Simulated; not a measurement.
The system is SiO2.

```
CELL_PARAMETERS angstrom
-5.10850 3.97895 2.47825
5.10850 -3.97895 2.47825
5.10850 3.97895 -2.47825
ATOMIC_POSITIONS crystal
Si 0.14340 0.89817 0.04157
Si 0.85660 0.10183 0.95843
Si 0.14340 0.60183 0.74523
Si 0.85660 0.39817 0.25477
O 0.90569 0.90569 0.00000
O 0.90569 0.40569 0.50000
O 0.03390 0.70843 0.82547
O 0.88296 0.20843 0.17453
O 0.12464 0.73590 0.23008
O 0.50582 0.89456 0.76992
O 0.12464 0.39456 0.88874
O 0.50582 0.23590 0.11126
```

```yaml
Program: an electronic-structure code
Task: relaxation of cell and atoms
Functional: PBE
Dispersion: D3(BJ)
Potentials_or_basis: built-in PAW
Cutoff: "420 eV (not typed: the program's choice for these potentials)"
k_mesh: 6 × 6 × 6
Occupations: fermi-dirac, width 0.05 eV
Spin: no spin polarisation
```

At the start: volume 16.79 Å³/atom.

Q: Where does the relaxation end?

A: It ends after 14 steps and the volume is 17.73 Å³/atom (+5.6 %); space group Ima2 (No. 46, to 0.05 Å).

Step by step:
```
step  energy change (eV)  largest force (eV/Å)  volume (Å³)
   1              0.0000                0.3981       201.50
   2             -0.0182                0.2609       203.29
   3             -0.0313                0.1206       206.52
   4             -0.0350                0.0200       208.41
   5             -0.0336                0.0214       209.19
   6             -0.0334                0.0069       209.28
   7             -0.0650                0.0072       209.28
   8             -0.0639                0.0053       211.35
   9             -0.0624                0.0034       211.99
  10             -0.0718                0.0037       211.99
  11             -0.0704                0.0078       212.74
  12             -0.0701                0.0286       212.87
  13             -0.0704                0.0006       212.79
  14             -0.0729                0.0009       212.79
```

Final structure:
```
Si O
1.0
    -5.01388    4.19964    2.52638
     5.01388   -4.19964    2.52638
     5.01388    4.19964   -2.52638
Si O
4 8
Direct
  0.14692 0.90368 0.05119
  0.85249 0.09573 0.94881
  0.14692 0.59573 0.74324
  0.85249 0.40368 0.25676
  0.92404 0.92404 0.00000
  0.92404 0.42404 0.50000
  0.05566 0.71723 0.83842
  0.87881 0.21723 0.16158
  0.09828 0.73531 0.22970
  0.50561 0.86858 0.77030
  0.09828 0.36858 0.86297
  0.50561 0.23531 0.13703
```

Caveat: the plane-wave basis is chosen anew once the cell has moved, so the energies of steps on either side of that aren't comparable; the pressure holds a Pulay correction of +0.4 GPa for the finite cutoff.

Cost: the PBE+D3(BJ) cell relaxation behind this (12 atoms in its input) needed 3.2 min (wall time) on 4 threads of Arm Neoverse V1, with a peak memory of 0.74 GiB. Command: `dft run input.yaml --threads 4 --pin off --max-ram 11264MiB --backend cpu --events-out ev --progress --plain --runs-dir out`. The host was shared, and the program was a development build.
